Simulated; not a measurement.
Bulk crystal (SnS) after relaxation:

```cif
data_structure
_symmetry_space_group_name_H-M 'P 1'
_symmetry_Int_Tables_number 1
_cell_length_a 4.0584
_cell_length_b 4.0584
_cell_length_c 4.0584
_cell_angle_alpha 60.000
_cell_angle_beta 60.000
_cell_angle_gamma 60.000
_cell_volume 47.27
loop_
_atom_site_label
_atom_site_type_symbol
_atom_site_fract_x
_atom_site_fract_y
_atom_site_fract_z
_atom_site_occupancy
Sn1 Sn 0.50000 0.50000 0.50000 1
S1 S 0.00000 0.00000 0.00000 1
```

Miller indices refer to the conventional cell of Fm-3m (No. 225), a = 5.739 Å, b = 5.739 Å, c = 5.739 Å, α = 90.00°, β = 90.00°, γ = 90.00°.

Theory: DFT PBEsol, scalar-relativistic, plane waves, PAW. Cutoff 420 eV, Gaussian smearing of 0.05 eV, no spin polarisation. A dipole correction acts along the normal.

The slab's middle planes relax by over 3 % too, so it holds no bulk-like region.

A relaxed slab with low-index faces, about a nanometre thick, has these properties:

For this slab, the surface energy (mean of both faces) is 0.63 J/m² and the work function is 5.81 eV (top), 3.62 eV (bottom). The dipole of the slab along +c, per cell is -0.17 e·Å.

Q: Which low-index plane was cut, and which atoms end it?

A: The (111) plane, with S in the top plane and Sn in the bottom one as cut, before relaxation. The planes from bottom to top: Sn, S, Sn, S, Sn, S, Sn, S.

The smearing is narrow for a metal on this mesh.

The reference crystal is the rock-salt form of SnS, which isn't its usual structure.

Wall times, where recorded: PBEsol cell relaxation (2 atoms), 6 s; PBEsol single point (2 runs, 2 to 8 atoms), 35 to 38 s each; PBEsol relaxation (8 atoms), 3.1 min. They ran on one thread of Arm Neoverse V2 or Intel Xeon at 2.5 GHz (Skylake/Cascade Lake). Each time covers all that its run computed. The hosts were shared, and the program was a development build.
